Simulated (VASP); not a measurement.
Crystal: CaTiO3.

```
Ca Ti O
1.0
     3.88947    0.00000    0.00000
     0.00000    3.88947    0.00000
     0.00000    0.00000    3.88947
Ca Ti O
1 1 3
Direct
  0.50000 0.50000 0.50000
  0.00000 0.00000 0.00000
  0.00000 0.50000 0.00000
  0.00000 0.00000 0.50000
  0.50000 0.00000 0.00000
```

Measurements of this composition are mostly on another form, of space group No. 62.

| Quantity | Value |
| --- | --- |
| Program | VASP 6.6.1 |
| Task | relaxation of cell and atoms |
| Functional | PBEsol |
| Potentials or basis | VASP PAW PBE potentials, release 64 (Ca_sv, Ti_sv, O) |
| Cutoff | 600 eV |
| k mesh | 8 × 8 × 8 |
| Occupations | gaussian, width 0.02 eV |
| Spin | no spin polarisation |

At the start: pressure -6.3 GPa; volume 11.77 Å³/atom.

Q: Where does the relaxation end?

A: Over 3 steps the energy falls by 8.5 meV/atom and the volume is 11.35 Å³/atom (-3.5 %); space group Pm-3m (No. 221, to 0.05 Å).

The path:
| step | energy change (eV) | largest force (eV/Å) | pressure (GPa) | volume (Å³) |
| --- | --- | --- | --- | --- |
| 1 | 0.0000 | 0.0000 | -6.30 | 58.84 |
| 2 | -0.0080 | 0.0000 | 6.39 | 54.99 |
| 3 | -0.0423 | 0.0000 | -0.03 | 56.76 |

Final structure:
```yaml
crystal:
  lattice:
    - [3.84320, 0.00000, 0.00000]
    - [0.00000, 3.84320, 0.00000]
    - [0.00000, 0.00000, 3.84320]
  atoms:
    - { symbol: Ca, position: [0.50000, 0.50000, 0.50000] }
    - { symbol: Ti, position: [0.00000, 0.00000, 0.00000] }
    - { symbol: O, position: [0.00000, 0.50000, 0.00000] }
    - { symbol: O, position: [0.00000, 0.00000, 0.50000] }
    - { symbol: O, position: [0.50000, 0.00000, 0.00000] }
```

Caveat: the PAW data sets were made with another functional, which shifts forces and pressure a little.

Time and hardware: the PBEsol cell relaxation behind this (5 atoms in its input) needed 55 s of wall time on one MPI rank of Intel Xeon 6975P-C (Granite Rapids). Launch command: `mpirun -np 1 vasp_std > vasp.out`. The host was shared with other jobs, which can slow a run.
